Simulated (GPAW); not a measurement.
Wanted: an ASE script for a GPAW 26.7.0 run.

| Quantity | Value |
| --- | --- |
| Task | relaxation of cell and atoms |
| Functional | PBEsol |
| Potentials or basis | PAW data sets generated in the run's folder for this functional |
| Cutoff | 600 eV |
| Basis | pw |
| k mesh | 12 × 12 × 12 |
| Occupations | fermi-dirac, width 0.05 eV |
| Spin | no spin polarisation |
| Target pressure | 10 GPa |
| Maxiter | 150 |
| Optimizer | BFGS |
| Fmax | 0.02 eV/Å |
| Max steps | 60 |
| Target pressure | 10 GPa |
| Convergence | density=1e-05 forces=0.0001 |

The system is Zn.

```
Zn
1.0
    -1.56904    1.56904    1.56904
     1.56904   -1.56904    1.56904
     1.56904    1.56904   -1.56904
Zn
1
Cartesian
  0.0000 0.0000 0.0000
```

This isn't the form of Zn at room conditions, which is hcp.

One way to write it, as run:

run.py

```python
from ase import Atoms
from ase.filters import FrechetCellFilter
from ase.io import write
from ase.optimize import BFGS
from ase.units import GPa
from gpaw import GPAW, PW, setup_paths

setup_paths.insert(0, '.')

atoms = Atoms(['Zn'],
              cell=[[-1.569037, 1.569037, 1.569037],
                    [1.569037, -1.569037, 1.569037],
                    [1.569037, 1.569037, -1.569037]],
              scaled_positions=[[0.0, 0.0, 0.0]],
              pbc=True)

calc = GPAW(mode=PW(600),
            xc='PBEsol',
            kpts={'size': (12, 12, 12), 'gamma': True},
            occupations={'name': 'fermi-dirac', 'width': 0.05},
            nbands=13,
            convergence={'density': 1e-05, 'forces': 0.0001},
            maxiter=150,
            txt='gpaw.txt')
atoms.calc = calc
opt = BFGS(FrechetCellFilter(atoms, scalar_pressure=10 * GPa), trajectory='relax.traj', logfile='-')
done = opt.run(fmax=0.02, steps=60)
calc.write('gs.gpw')
write('result.traj', atoms)
print('Converged:', done)
print('Cell:', atoms.cell.cellpar().round(4))
print('Volume:', round(atoms.get_volume(), 4))
print(atoms.get_scaled_positions().round(5))
```

Potentials or basis: PAW data sets generated in the run's folder for this functional, pw.

Run with:

```console
$ gpaw-setup -f PBEsol Zn
$ OMP_NUM_THREADS=1 python run.py
```

Results of the run:

- Relaxed volume: 12.98 Å³/atom
- Relaxed cell: a = 2.564 Å, b = 2.564 Å, c = 2.564 Å, α = 109.47°, β = 109.47°, γ = 109.47°
- Space group after relaxing (to 0.05 Å): Im-3m (No. 229)
- Energy change on relaxing (the enthalpy is what falls): +12.9 meV/atom
- Ionic steps: 5
- Pressure after relaxing: 10.0 GPa
- Band gap on the k mesh: none (metal or under the smearing width)

Caveat: the real-space grid changes only in steps as the cell moves; the volume moved by over 15 % at a fixed basis, so the end points are rough.

It took 32 s on 1 thread of Arm Neoverse V2, on a shared host, peak memory 0.17 GiB.
